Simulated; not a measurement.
# LiCdPO4: O-17 nuclear quadrupole resonance

Cell: a structure deposited in the COD, ions relaxed with PBE at fixed cell.

Space group Pna2_1 (No. 33); a = 10.7130, b = 4.8010, c = 6.2840 Å.

| site | Wyckoff | site symmetry | x | y | z |
| --- | --- | --- | --- | --- | --- |
| Li | 4a | 1 | 0.9950 | 0.4775 | 0.0132 |
| Cd | 4a | 1 | 0.2168 | 0.0495 | 0.2515 |
| P | 4a | 1 | 0.9139 | 0.8904 | 0.2479 |
| O13 | 4a | 1 | 0.0479 | 0.7650 | 0.2496 |
| O17 | 4a | 1 | 0.9104 | 0.2096 | 0.2433 |
| O21 | 4a | 1 | 0.8466 | 0.7606 | 0.4468 |
| O25 | 4a | 1 | 0.8466 | 0.7530 | 0.0518 |

One atom of each set is listed.

All values are calculated (DFT, PBE, plane waves and PAW, scalar-relativistic, 420 eV cutoff, Γ-centred 2×4×4 k-points, Fermi–Dirac smearing 0.02 eV), not measured.

O-17: I = 5/2, Q = -25.58 mb (year-2017 value). Static lattice, zero field.

Question: Predict the zero-field O-17 lines of each site.

Answer: For I = 5/2 and η = 0 the lines are 3|C_Q|/20 and twice that; η pulls their ratio below 2.

```csv
site,atoms,V_zz (10²¹ V/m²),C_Q (MHz),η,line frequencies (MHz)
O13,4,8.42,-5.21,0.46,"0.941, 1.51"
O17,4,8.46,-5.23,0.43,"0.931, 1.52"
O21,4,8.77,-5.42,0.42,"0.956, 1.58"
O25,4,8.63,-5.34,0.44,"0.955, 1.55"
```

At O13, O17, O21 and O25 V_zz points along its shortest bond, to P (within 6°) in each case.

Without spin–orbit coupling (the program notes it for Cd) the gradients can shift by some per cent, and by up to a factor of two, as the program warns.

The relaxation (12 steps) took 13 min of wall time (13 min of CPU time) and 1 GiB at its peak, on 1 thread of Arm Neoverse V1 (aarch64; 8 cores open to the job, memory cap 3.0 GiB, no GPU), a shared host with a load of 0.9 a core.
